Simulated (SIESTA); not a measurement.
Crystal: Mg5Se.

```xyz
6
Lattice="5.4205 -1.7205 0.0000 5.4205 1.7205 0.0000 -2.3905 0.0000 7.5514" Properties=species:S:1:pos:R:3 pbc="T T T"
Se    4.6410    0.0000    5.3126
Mg    1.4222    0.0000    5.0820
Mg    9.2141    0.0000    3.4314
Mg    6.4239    0.0000    2.2025
Mg    3.4319    0.0000    0.7904
Mg   -1.9870    0.0000    7.0939
```

The cell comes from a database or a generator and needn't be the stable form of this composition.

```yaml
Program: SIESTA 5.4.2
Task: single point
Functional: PBE
Potentials_or_basis: PseudoDojo 0.4 standard (PBE files)
Basis: DZP (energy shift 0.003 Ry; two zetas on semicore shells)
Grid_cutoff: 800 Ry
Energy_shift: 0.003 Ry
k_mesh: 8 × 8 × 4
Occupations: fermi-dirac, width 0.05 eV
Spin: no spin polarisation
```

On this cell: pressure 1.5 GPa; largest force 0.157 eV/Å; band gap on the k mesh none (metal or under the smearing width).

The same run follows on a disturbed copy (atoms moved at random, drawn with an rms of 0.05 Å):

```
Se Mg
1.0
     5.42047   -1.72051    0.00000
     5.42047    1.72051    0.00000
    -2.39049    0.00000    7.55143
Se Mg
1 5
Direct
  0.57849 0.57759 0.70673
  0.28275 0.28379 0.67318
  0.95824 0.94095 0.44737
  0.65552 0.66154 0.29073
  0.33661 0.34038 0.10963
  0.00178 0.03747 0.94163
```

Problem. What changes?

Solution. The energy (extrapolated to zero smearing) moves by +3.3 meV/atom; pressure 1.3 GPa; largest force 0.308 eV/Å; band gap on the k mesh none (metal or under the smearing width).

Forces in eV/Å, atoms in the order of the input:
```
Se   0.201  0.038 -0.039
Mg  -0.098  0.016 -0.066
Mg   0.107  0.091  0.180
Mg  -0.143  0.013  0.134
Mg  -0.032  0.003 -0.307
Mg  -0.031 -0.160  0.099
```

Stress tensor (GPa, compression positive):
```
 0.71 -0.03  0.07
-0.03  2.04 -0.19
 0.07 -0.19  1.22
```

Caveats: the basis of atomic orbitals isn't converged, which shifts pressures, moduli and gaps.

Run times: of two timed runs behind this (PBE single point; inputs of 6 atoms), the shorter needed 2.3 min of wall time and the longer 2.5 min, on one thread of Arm Neoverse V1. Launch command of the longer: `siesta < Mg5Se.fdf > Mg5Se.out 2>&1`. The hosts were shared with other jobs.
